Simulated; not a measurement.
**LaMg under changes of volume**

One of the cells (31.167 Å³/atom); the others are scaled copies at fixed shape and fractional positions:

```
La Mg
1.0
     3.96500    0.00000    0.00000
     0.00000    3.96500    0.00000
     0.00000    0.00000    3.96500
La Mg
1 1
Direct
  0.50000 0.50000 0.50000
  0.00000 0.00000 0.00000
```

| Property | Result |
| --- | --- |
| Program | unnamed code |
| Functional | PBE |
| Potentials or basis | built-in PAW |
| Cutoff | 420 eV (not typed: the program's choice for these potentials) |
| k mesh | 7 × 7 × 7 |
| Occupations | fermi-dirac, width 0.05 eV |
| Spin | no spin polarisation |

| volume (Å³/atom) | energy over the lowest point (meV/atom) | pressure (GPa) |
| --- | --- | --- |
| 29.297 | 16.15 | 2.6 |
| 29.921 | 7.60 | 1.8 |
| 30.544 | 2.31 | 1.0 |
| 31.167 | 0.00 | 0.2 |
| 31.791 | ? | ? |
| 32.414 | 3.30 | -1.0 |
| 33.037 | 8.47 | -1.6 |

What does the run at 31.791 Å³/atom give?

Energy over the lowest point 0.41 meV/atom; pressure -0.4 GPa.

Worked out: A Birch-Murnaghan fit of order 3 (a polynomial in V^(-2/3)) to the other rows has its minimum at 31.38 Å³/atom with B0 = V·E''(V) = 34 GPa and B' = 3.5. It gives 0.41 meV/atom at 31.791 Å³/atom, against the run's 0.41, and -dE/dV = -0.4 GPa, against -0.4.

Energies are extrapolated to zero smearing.

Run times: 7 timed runs behind this (PBE single point; inputs of 2 atoms) took 0.77 to 1.1 s of wall time each (median 0.82 s), on 2 threads of Arm Neoverse V1. Launch command: `dft run input.yaml --threads 2 --pin off --max-ram 5120MiB --backend cpu --events-out ev --progress --plain --runs-dir out`. The hosts were shared, so the times are rough. The program was a development build.
